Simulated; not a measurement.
# How well defined is a computed U? ThB$_{2}$Ir$_{3}$ by linear response

```cif
data_structure
_symmetry_space_group_name_H-M 'P6/mmm'
_symmetry_Int_Tables_number 191
_cell_length_a 5.4541
_cell_length_b 5.4541
_cell_length_c 3.2240
_cell_angle_alpha 90.000
_cell_angle_beta 90.000
_cell_angle_gamma 120.000
_cell_volume 83.06
loop_
_atom_site_label
_atom_site_type_symbol
_atom_site_symmetry_multiplicity
_atom_site_Wyckoff_symbol
_atom_site_fract_x
_atom_site_fract_y
_atom_site_fract_z
_atom_site_occupancy
Th1 Th 1 a 0.00000 0.00000 0.00000 1
B1 B 2 c 0.33333 0.66667 0.00000 1
Ir1 Ir 3 g 0.50000 0.00000 0.50000 1
```

Plane waves and PAW, scalar-relativistic (no spin–orbit coupling), 6×6×8 or 6×6×9 k-mesh, space group P6/mmm; spin: none. U acts on the Th 5f shell and is computed by perturbation theory on the q mesh given, once or until it repeats.

Problem. What U results, and how much does the protocol matter?

Solution. 
```tsv
k-mesh	functional	mode	start	q mesh	projectors	cutoff (eV)	U (eV)	occupation in the last response cycle	gap with U
6×6×8	PBE	one shot	U = 0	2×2×2	all electron orthogonalised atomic	420	Th 5f: 2.17	0.72	zero (metallic on this mesh)
6×6×8	PBE	self-consistent	U = 0	2×2×2	all electron orthogonalised atomic	420	Th 5f: 1.97	0.58	zero (metallic on this mesh)
6×6×9	PBE	one shot	U = 0	3×3×3	all electron orthogonalised atomic	420	Th 5f: 2.15	0.73	zero (metallic on this mesh)
6×6×8	LDA	one shot	U = 0	2×2×2	all electron orthogonalised atomic	420	Th 5f: 2.19	0.73	zero (metallic on this mesh)
6×6×8	PBE	one shot	U = 0	2×2×2	atomic	420	Th 5f: 1.28	1.35	zero (metallic on this mesh)
```

U is the difference of the inverse responses of the shell's occupation to a shift of its level, χ0⁻¹ − χ⁻¹. For the run that gives 1.28 eV: 1/(-0.4424) − 1/(-0.2826) = -2.26 + 3.54 = 1.28 eV. χ0 is the response at fixed potentials; the self-consistent χ is smaller in size, because the electrons' repulsion opposes the change. With all else alike, changing the projectors from all electron orthogonalised atomic to atomic moves U by -0.89 eV; changing the functional from PBE to LDA moves U by +0.02 eV; changing the mode from one shot to self-consistent moves U by -0.20 eV. The values for Th 5f spread over 0.9 eV, so a U holds for its own projectors and protocol alone.

Caveats: filled bands differ between k-points; the q mesh was changed only together with the k-mesh, which moved U by 0.02 eV.

Timing: 5 timed runs behind this (inputs of 6 atoms) took 19 to 73 s of wall time each (median 21 s), on 8 threads of Arm Neoverse V2. Launch command: `dft run input.yaml --threads 8 --pin off --max-ram 12288MiB --backend cpu --events-out ev --progress --plain --runs-dir out`. The hosts were shared with other jobs. The program was a development build.
